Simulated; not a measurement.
**Does this entry for CaCrO₄ lie near equilibrium?**

The cell is a structure deposited in the COD, atoms as given.

Space group I4_1/amd:1 (No. 141); a = 7.2500, c = 6.3400 Å.

```
site  Wyckoff  site symmetry       x       y       z
  Ca       4a           -4m2  0.0000  0.0000  0.0000
  Cr       4b           -4m2  0.0000  0.0000  0.5000
   O      16h            .m.  0.0000  0.1700  0.3400
```

One atom of each set is listed; the run and its k-mesh use a cell of 12 atoms with edges of 6.03, 6.03, 6.03 Å.

The numbers come from a DFT calculation (PBE, plane waves and PAW, scalar-relativistic, 420 eV cutoff, Γ-centred 4×4×4 k-points, Fermi–Dirac smearing 0.02 eV).

(1) Do the atoms and the cell lie near the calculated equilibrium?

Results:

(1) No. The largest force is 3.2 eV/Å, on atom 7 (O: 1 Cr at 1.60 Å; also 2 Ca at 2.46–2.48 Å), and the pressure is 11.7 GPa. Such values can come from a cell under pressure, imprecise or misplaced coordinates, missing atoms or a wrong setting of the space group; the run alone doesn't tell which, and gradients calculated on this entry can't be taken for those of the compound at ambient conditions.

Cost: the run behind this (12 atoms in its input) took 11 s on one thread of Arm Neoverse V2. Command: `dft run input.yaml --threads 1 --pin off --max-ram 2560MiB --backend cpu --events-out ev --progress --plain --runs-dir out`. The host was shared, and the program was a development build.
